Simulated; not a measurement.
A 3-atom cell of K2Te started from a crystallographic database, relaxed with r2SCAN, was run in a plane-wave code under altered settings. All numbers are computed, without spin polarisation but where a row says otherwise.

```xyz
3
Lattice="0.0000 4.0909 4.0909 4.0909 0.0000 4.0909 4.0909 4.0909 0.0000" Properties=species:S:1:pos:R:3 pbc="T T T"
K     2.0454    2.0454    2.0454
K     6.1363    6.1363    6.1363
Te    0.0000    0.0000    0.0000
```

The base run's other keys:
```yaml
kpoints:
  mp_grid: { grid: [2, 2, 2] }
hamiltonian:
  xc: hse06
scf:
  occupations: { method: fixed }
  n_extra_bands: 4
```

It takes 10 iterations with 2685 plane waves at 420 eV and 3 k points, and leaves a mean stress of +0.19 GPa. The gap over this mesh is 2.953 eV.

Outcomes, with energy and stress as changes against the base:
```tsv
setting	outcome	ΔF (meV/atom)	Δ mean stress (GPa)	gap on the mesh (eV)	iterations
PBE hybrid, exx coeff 0.5, omega 0.1 1/Å	converged	–	-0.2	4.449	15
hamiltonian.xc: hf	converged	–	+1.6	8.118	20
PBE hybrid, exx coeff 0.35, omega 0.1 1/Å	converged	–	-0.1	3.743	11
PBE hybrid, exx coeff 0.3, omega 0.5 1/Å	converged	–	0.0	2.566	10
scf.mixing.beta: 1.0	converged	0.0	0.0	2.953	13
basis.ecutwfc: -100	refused	–	–	–	–
```
A dash marks a value that wasn't obtained or can't be compared. Stress is positive in compression. The base's mesh is coarse for a hybrid, so its own values aren't converged.

- PBE hybrid, exx coeff 0.5, omega 0.1 1/Å. That is 50 % exact exchange, screened with ω = 0.1 1/Å, against HSE06's 25 % screened at 0.208 1/Å. The mean stress moves by -0.2 GPa and the gap on the mesh by +1.496 eV (to 4.449). Totals of different functionals aren't comparable. The program warns that on this mesh the truncation of the exchange isn't bounded, so part of the change can be an error of the mesh.
- hamiltonian.xc: hf. The mean stress moves by +1.6 GPa and the gap on the mesh by +5.165 eV (to 8.118). It's another functional on the same cell, so totals aren't comparable.
- PBE hybrid, exx coeff 0.35, omega 0.1 1/Å. That is 35 % exact exchange, screened with ω = 0.1 1/Å, against HSE06's 25 % screened at 0.208 1/Å. The mean stress moves by -0.1 GPa and the gap on the mesh by +0.790 eV (to 3.743). Totals of different functionals aren't comparable. The program warns that on this mesh the truncation of the exchange isn't bounded, so part of the change can be an error of the mesh.
- PBE hybrid, exx coeff 0.3, omega 0.5 1/Å. That is 30 % exact exchange, screened with ω = 0.5 1/Å, against HSE06's 25 % screened at 0.208 1/Å. The mean stress moves by 0.0 GPa and the gap on the mesh by -0.387 eV (to 2.566). Totals of different functionals aren't comparable.
- basis.ecutwfc: -100. The program doesn't start. Error: invalid value for `basis.ecutwfc`: must be finite and > 0; got -100 eV

Within 1 meV an atom, 0.1 GPa and 0.005 eV of the base stay: scf.mixing.beta: 1.0.

No spin-orbit coupling is included; it can move band edges with weight on the heavy atoms by tenths of an eV.

The stress of a hybrid is loosely converged in these runs.

The meshes of the hybrids are coarse, so their gaps aren't converged to the digits shown.

Run times: 6 of the runs behind this (inputs of 3 atoms) took 3.5 to 6.2 s of wall time each (median 4.1 s), on 4 threads (processor not recorded). Of these: HSE06 single point, 4.2 s. Launch command: `dft run input.yaml --threads 4 --pin off --max-ram 3686MiB --backend cpu --events-out ev --progress --plain --runs-dir out`. The program was a development build.
